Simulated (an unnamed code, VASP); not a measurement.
## One calculation of InP, two programs

```xyz
4
Lattice="4.1401 0.0000 0.0000 -2.0701 3.5855 0.0000 0.0000 0.0000 6.7941" Properties=species:S:1:pos:R:3 pbc="T T T"
In    0.0000    2.3903    0.0013
In    2.0701    1.1952    3.3984
P     0.0000    2.3903    2.5465
P     2.0701    1.1952    5.9435
```

Change from the starting cell: volume scaled by 0.98.

Alike in both runs: task single point; functional PBEsol; k mesh 7 × 7 × 4; occupations fermi-dirac, width 0.05 eV; no spin polarisation.

|  | VASP | unnamed code |
| --- | --- | --- |
| version | VASP 6.6.1 | unnamed code |
| potentials or method | VASP PAW PBE potentials, release 64 (In_d, P) | unnamed-code PAW |
| plane-wave cutoff (eV) | 520 | 420 |
| valence electrons in the cell | 36 | 36 |

```tsv
	VASP	unnamed code	unnamed code less VASP
gap on the k mesh at the Fermi level (eV)	0.67	0.67	+0.001
least direct gap on the mesh (eV)	0.67	0.67	+0.001
pressure (GPa)	0.4	0.4	+0.01
```

Caveats: spin-orbit coupling is left out, which moves the levels of the heavy elements; the PAW data sets were made with another functional, which shifts forces and pressure a little (VASP); odd divisions of the mesh miss points on the zone boundary, where band edges often lie, so the gap on the mesh can be too wide (unnamed code); the PAW data sets come from PBE, with cores solved anew for the run's functional, which leaves a small shift of forces and pressure (unnamed code).

How long it took:

- unnamed code: 2.9 s of wall time on 2 threads of an Arm Neoverse V2, started by `dft run input.yaml --threads 2 --pin off --max-ram 5120MiB --backend cpu --events-out ev --progress --plain --runs-dir out`.

Each run was timed once on a host shared with other jobs, which can slow it. A time includes anything else that the run computed. The unnamed code was a development build.
